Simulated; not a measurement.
**What moves the field gradients of RbB6H6?**

Cell of run 1: a structure deposited in the COD, taken as it stands.

Space group Fm-3 (No. 202); a = 10.8500 Å.

```csv
site,Wyckoff,site symmetry,x,y,z
Rb,8c,23.,0.2500,0.7500,0.2500
B,48h,m..,0.5000,0.4250,0.1330
H,48h,m..,0.5000,0.3950,0.2430
```

One atom of each set is listed; the run and its k-mesh use a cell of 26 atoms with edges of 7.67, 7.67, 7.67 Å.

Relaxed positions (PBE, cell held):

Rb (0.2500, 0.7500, 0.2500)
B (0.5000, 0.4184, 0.1327)
H (0.5000, 0.3612, 0.2277)

All runs are DFT with the program (plane waves and PAW, scalar-relativistic unless spin–orbit coupling is named, Γ-centred meshes, Fermi–Dirac smearing where given) in this cell.

Run 1: PBE, atoms as given; 420 eV, 5×5×5 k-points, smearing 0.05 eV.
Run 2: PBE, atoms relaxed; 420 eV, 5×5×5 k-points, smearing 0.05 eV.
Run 3: r2SCAN, at the relaxed atoms; 500 eV, 5×5×5 k-points, smearing 0.05 eV.

| run | B V_zz (η) | H V_zz (η) |
| --- | --- | --- |
| 1 | -0.62 (0.70) | 1.63 (0.02) |
| 2 | -0.72 (0.07) | 1.92 (0.05) |
| 3 | ? | ? |

V_zz in 10²¹ V/m²; 2 of the 3 sets of like atoms are followed.

(1) Estimate the row of run 3.

Answers

(1) B: -0.70 (0.06); H: 1.91 (0.05). It lies nearest to run 2, from whose tensors on these sites it differs by 0.01 at most (largest principal value of the difference). Taken one at a time, the positions of the atoms (as given or relaxed) move the tensors on these sites by up to 0.74 (largest principal value of the change, on H), the functional (r2SCAN with its higher cutoff) by 0.01.

In run 1 the atoms aren't at the calculated equilibrium (largest force 2.0 eV/Å).

Time and hardware: 3 timed runs behind this (inputs of 26 atoms) needed 16 to 43 s of wall time each, on one thread of Arm Neoverse V2. Launch command: `dft run input.yaml --threads 1 --pin off --max-ram 2560MiB --backend cpu --events-out ev --progress --plain --runs-dir out`. The hosts were shared with other jobs. The program was a development build.
